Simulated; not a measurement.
**A run on Ti2O that went wrong**

The input below was meant for crystalline Ti2O, with r2SCAN, plane waves and PAW.

```yaml
crystal:
  lattice:
    - [2.9193980238, 0.0, 0.0]
    - [-1.4596990119, 2.5282728524, 0.0]
    - [0.0, 0.0, 4.713]
  atoms:
    - { symbol: Ti, position: [0.6666666667, 0.3333333333, 0.27874] }
    - { symbol: Ti, position: [0.3333333333, 0.6666666667, 0.72126] }
    - { symbol: O, position: [0.0, 0.0, 0.0] }
basis:
  ecutwfc: 500
kpoints:
  mp_grid: { grid: [18, 18, 10] }
hamiltonian:
  xc: r2scan
scf:
  occupations: { method: fixed }
output:
  forces: true
  stress: true
  eigenvalues: true
```

Command:

```bash
dft run input.yaml --threads 1 --pin off --max-ram 2560MiB --backend cpu --events-out ev --progress --plain --runs-dir out
```

Output, shortened (HF is the Harris–Foulkes energy, dr2 the density residual in eV):

```text
Crystal: 3 atoms, lattice volume = 34.787 Å³
Basis set: ecut = 500 eV, 881 PW (Γ), exchange–correlation on 96×96×144 points (64 copies of the dense FFT grid, shifted against one another)
Bands: 19, of which v1, the nominal top of the filled ones, is band 15 counted from 1 (14 counted from 0)
Symmetry: 12 space group operations
Space group: P-3m1 (ITA 164), of the structure as read, at distance tolerance 3.3e-5 Å
k-points: 330 of 3240
PAW frozen core: Ti, regenerated for the run's functional (the file was generated under x = pbe(κ = 0.804, μ = 0.2195), c = pbe(β = 0.0667))
PAW frozen core: O, regenerated for the run's functional (the file was generated under x = pbe(κ = 0.804, μ = 0.2195), c = pbe(β = 0.0667))
Initial density: superposition of atomic densities, corrected by the library's trained network
SCF iter   1: HF=-5580.433426 eV  Δρ=2.04e-2  dr2=1.41e-1  dr2_τ=1.08e-1
SCF iter   2: HF=-5580.564802 eV  Δρ=1.12e-2  dr2=2.75e-2  dr2_τ=6.55e-3
SCF iter   3: HF=-5580.561549 eV  Δρ=4.89e-3  dr2=6.44e-3  dr2_τ=6.37e-4
SCF iter   4: HF=-5580.562050 eV  Δρ=2.47e-3  dr2=1.26e-3  dr2_τ=2.32e-4
SCF iter   5: HF=-5580.562357 eV  Δρ=7.60e-4  dr2=1.21e-4  dr2_τ=1.24e-5
SCF iter   6: HF=-5580.562364 eV  Δρ=1.15e-4  dr2=3.46e-6  dr2_τ=4.74e-7
SCF iter   7: HF=-5580.562366 eV  Δρ=4.12e-5  dr2=3.50e-7  dr2_τ=2.99e-8
SCF iter   8: F=-5580.562366 eV  HF=-5580.562366 eV  Δρ=7.69e-6  dr2=2.21e-8  dr2_τ=1.21e-9
WARN: a fill by count may have filled part of one level: at k-index 2 the highest filled band, 16.651904 eV, and the lowest empty band, 16.651904 eV, stand 0.000e0 eV apart, within the solve's uncertainty, 3.162e-4 eV. If they are one level, whatever splits it, however little, can move the result …
SCF 1 converged in 8 iterations: F = -5580.562366 eV  dr2 = 2.21e-8
SCF converged after 8 iterations
Free energy (F): -5580.562366 eV
E sigma→0 (E₀):  -5580.562366 eV
Fermi energy:    16.783863 eV
--- Forces (eV/Å), atoms counted from 1 ---
  atom   1  Ti    -0.00000000     0.00000000    -0.74802497
  atom   2  Ti     0.00000000    -0.00000000     0.74802497
  atom   3  O     -0.00000000    -0.00000000     0.00000000
--- Stress (GPa, compression-positive) ---
        7.348573      -0.000000      -0.000000
       -0.000000       7.348573      -0.000000
       -0.000000       0.000000      12.886024
  P = ⅓ Tr σ = 9.1944 GPa (91.944 kbar)
```

Task: Which fault does the input hold?
A. A Hubbard U on a shell that the atom lacks
B. Fixed occupations on a metal
C. Starting moments far too small
D. Spin-orbit coupling without non-collinear spin
E. No spin polarisation on a magnet

Result: B. Bands cross the Fermi level, so no fixed count of filled bands holds at every k-point. The cure is a smearing.

Fix:

```diff
 scf:
-  occupations: { method: fixed }
+  occupations: { method: gaussian, width: 0.1 }
```

The mended run converges, with a pressure of 9.02 GPa, a largest force of 1.049 eV/Å. The faulty run's energy lay 14.1 meV per atom higher. The faulty run also carried warnings: band overlap at count; metallic iterate.

Time of the mended run: 14 s on 1 thread of Intel(R) Xeon(R) 6975P-C (Granite Rapids) (shared host), peak memory 0.6 GiB.